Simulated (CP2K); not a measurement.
## KNbO3 in CP2K: the effect of functional

Crystal: KNbO3.

```
CELL_PARAMETERS angstrom
4.02918 0.00000 0.00000
0.00000 4.02918 0.00000
0.00000 0.00000 4.02918
ATOMIC_POSITIONS crystal
Nb 0.50000 0.50000 0.50000
K 0.00000 0.00000 0.00000
O 0.50000 0.50000 0.00000
O 0.50000 0.00000 0.50000
O 0.00000 0.50000 0.50000
```

Measurements of this composition are mostly on another form, of space group No. 38.

Alike in all runs:

```yaml
Program: CP2K 2026.2
Task: single point
Potentials_or_basis: POTENTIAL_UZH Nb GTH-PBE-q13, K GTH-PBE-q9, O GTH-PBE-q6; DZVP-MOLOPT-PBE-GTH basis
Density_cutoff: 11565 eV
k_mesh: 7 × 7 × 7
Occupations: fermi-dirac, width 0.05 eV
Spin: no spin polarisation
```

| functional | gap on the mesh (eV) | pressure (GPa) |
| --- | --- | --- |
| PBE | 1.49 | 1.5 |
| LDA | 1.41 | -6.6 |
| PBEsol | ? | ? |
| revPBE | 1.51 | 4.1 |
| optB88-vdW | 1.50 | 0.0 |
| PW91 | 1.49 | 1.1 |
| MS2 | 1.78 | -2.2 |

What does the run with functional PBEsol give?

gap on the mesh 1.44 eV; pressure -3.2 GPa.

Caveats: an odd mesh through Γ misses points on the zone boundary, where band edges often lie; the basis of atomic orbitals isn't converged, which shifts pressures, moduli and gaps; the potentials were made for another functional, which shifts forces and pressure (some runs).

Wall time of the runs with 5 atoms in the input: LDA single point, 2.3 min; PBE single point, 2.3 min; PW91 single point, 2.3 min; PBEsol single point, 2.4 min; revPBE single point, 2.5 min; optB88-vdW single point, 3.3 min; MS2 single point, 5.8 min. They ran on one thread of Arm Neoverse N1. Each time covers all that its run computed. The hosts were shared with other jobs, which can slow a run.
